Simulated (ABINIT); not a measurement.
Input of an ABINIT 10.8.3 (patched build) run:

The input run.abi:

```
# Pseudopotentials
pp_dirpath "./"
pseudos "Rh.upf, Ti.upf"

# Structure
acell 3*1.0
rprim
     5.6465016604     0.0000000000     0.0000000000
     0.0000000000     5.6465016604     0.0000000000
     0.0000000000     0.0000000000     6.3305825175
ntypat 2
znucl 45 22
natom 2
typat 1 2
xred
     0.0000000000     0.0000000000     0.0000000000
     0.5000000000     0.5000000000     0.5000000000

# Plane-wave basis
ecut 1251.723767 eV

# k points
kptopt 1
ngkpt 9 9 8
nshiftk 1
shiftk 0.0 0.0 0.0

# Exchange and correlation
ixc 11

# Bands and occupations
nband 19
occopt 3
tsmear 0.05 eV

# SCF cycle
nstep 100
tolvrs 1.0e-10

# Output
iomode 3
prtwf 0
prtden 0
prteig 0
prtebands 0
enunit 1
```

Potentials or basis: unnamed-code NC PBE.

Command:

```bash
$ abinit run.abi > log 2>&1
```

Predict the pressure.

0.5 GPa.

Estimate the band gap on the k mesh.

none (metal or under the smearing width).

Stress tensor (GPa, compression positive):
```
-0.38  0.00  0.00
 0.00 -0.38  0.00
 0.00  0.00  2.38
```

The PBE single point behind this (2 atoms in its input) took 3.8 min on one thread of Arm Neoverse V1. The host was shared with other jobs, which can slow a run.
